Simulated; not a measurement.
## Candidate structures of ScAl

Method: DFT, PBE, all-electron LAPW, scalar-relativistic.

Each cell is taken as listed (from a database or a relaxation; residual pressures are under 0.6 GPa and forces under 0.08 eV/Å), on meshes of about 0.2 Å⁻¹ spacing; energies are extrapolated to zero smearing, with no zero-point or thermal terms. Other structures, the observed one among them, may be missing from this set and lie lower. No run is spin-polarised.

**Question.** Order the structures by energy per atom, lowest first, and give the differences.
A.
```cif
data_structure
_symmetry_space_group_name_H-M 'Cmcm'
_symmetry_Int_Tables_number 63
_cell_length_a 4.3268
_cell_length_b 10.5004
_cell_length_c 3.7713
_cell_angle_alpha 90.000
_cell_angle_beta 90.000
_cell_angle_gamma 90.000
_cell_volume 171.34
loop_
_atom_site_label
_atom_site_type_symbol
_atom_site_symmetry_multiplicity
_atom_site_Wyckoff_symbol
_atom_site_fract_x
_atom_site_fract_y
_atom_site_fract_z
_atom_site_occupancy
Sc1 Sc 4 c 0.00000 0.13532 0.25000 1
Al1 Al 4 c 0.00000 0.41549 0.25000 1
```
(MP-relaxed cell mp-999206; 10×10×11 mesh on the primitive cell, smearing 0.05 eV, P = -0.1 GPa)
B.
```
Sc Al
1.0
     3.37035    0.00000    0.00000
     0.00000    3.37035    0.00000
     0.00000    0.00000    3.37035
Sc Al
1 1
Cartesian
  1.6852 1.6852 1.6852
  0.0000 0.0000 0.0000
```
(MP-relaxed cell mp-331; 10×10×10 mesh on the primitive cell, smearing 0.05 eV, P = 0.6 GPa)

**Answer.** B (0 meV/atom), A (114 meV/atom).

Of two timed runs behind this (inputs of 2 to 4 atoms), the shorter took 7.7 s of wall time and the longer 70 s, on one thread of Arm Neoverse V2 (where recorded). Launch command of the longer: `dft run input.yaml --threads 1 --pin off --max-ram 4096MiB --backend cpu --events-out ev --progress --plain --runs-dir out`. Some hosts were shared, so the times are rough. The program was a development build.
